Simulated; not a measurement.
Sc2CCl2 (P-3m1) from a database structure, relaxed with r2SCAN+rVV10 in a PAW code. It is trigonal, P-3m1 (No. 164); a = 3.427 Å, c = 8.865 Å in the conventional setting, 18.03 Å³ an atom. Around Sc lie 3 C at 2.33 Å and 3 Cl at 2.58 Å; around C lie 6 Sc at 2.33 Å; around Cl lie 3 Sc at 2.58 Å.

The axes x, y and z are those of this cell:
```
CELL_PARAMETERS angstrom
3.42718 0.00000 0.00000
-1.71359 2.96803 0.00000
0.00000 0.00000 8.86464
ATOMIC_POSITIONS crystal
Sc 0.66667 0.33333 0.63849
Sc 0.33333 0.66667 0.36151
C 0.00000 0.00000 0.50000
Cl 0.66667 0.33333 0.17413
Cl 0.33333 0.66667 0.82587
```

Unstrained: The PBE gap is indirect, 0.817 eV (Γ to M), below the direct gap of 1.121 eV at M. The r2SCAN gap is indirect, 1.110 eV (Γ to M), below the direct gap of 1.426 eV at M. The HSE06 gap is indirect, 1.635 eV (Γ to M), below the direct gap of 2.012 eV at M. Meshes: PBE 12×12×4, r2SCAN 12×12×4, HSE06 6×6×2. Strains are changes of length per length, and xy shears are angles. After each strain the atoms were relaxed again with r2SCAN+rVV10 in this cell and within any symmetry left, so distortions that break it or need a larger cell weren't tested; points keep the names that they have in the unstrained zone. (Simulation; spin polarisation is off.)

**Question.** Estimate what isotropic -2.73 % on every length does to the gap.

**Answer.** PBE: the gap goes from 0.817 to 0.625 eV (-0.192 eV); with r2SCAN the top three valence levels at Γ, grouped 2+1 from the top over 645 meV, become 2+1 over 787 meV. r2SCAN: the gap goes from 1.110 to 0.917 eV (-0.193 eV). HSE06: the gap goes from 1.635 to 1.428 eV (-0.207 eV).

**Question.** Apply isotropic +2.54 % on every length. How far does the gap move, against the unstrained cell?

**Answer.** PBE: the gap goes from 0.817 to 0.959 eV (+0.142 eV); with r2SCAN the top three valence levels at Γ, grouped 2+1 from the top over 645 meV, become 2+1 over 486 meV. r2SCAN: the gap goes from 1.110 to 1.254 eV (+0.144 eV). HSE06: the gap goes from 1.635 to 1.789 eV (+0.154 eV).

**Question.** Apply xy shear, engineering strain (angle) +0.7 %. How far does the gap move, against the unstrained cell?

**Answer.** PBE: the gap goes from 0.817 to 0.797 eV (-0.020 eV); with r2SCAN the top three valence levels at Γ, grouped 2+1 from the top over 645 meV, become 1+1+1 over 665 meV. r2SCAN: the gap goes from 1.110 to 1.090 eV (-0.020 eV). HSE06: the gap goes from 1.635 to 1.615 eV (-0.020 eV).

The meshes of the hybrids are coarse, so their gaps aren't converged to the digits shown.

The splittings at Γ are without spin-orbit coupling, which regroups them where it is of like size.

Wall times with 5 atoms in the input: PBE single point (4 runs), 2.3 to 8.9 s each; r2SCAN single point (4 runs), 5.5 to 24 s each; HSE06 single point (4 runs), 45 to 76 s each. They ran on 4 threads of Arm Neoverse V2. Launch command: `dft run input.yaml --threads 4 --pin off --max-ram 4608MiB --backend cpu --events-out ev --progress --plain --runs-dir out`. This isn't a like-for-like benchmark. The hosts were shared, and the program was a development build.
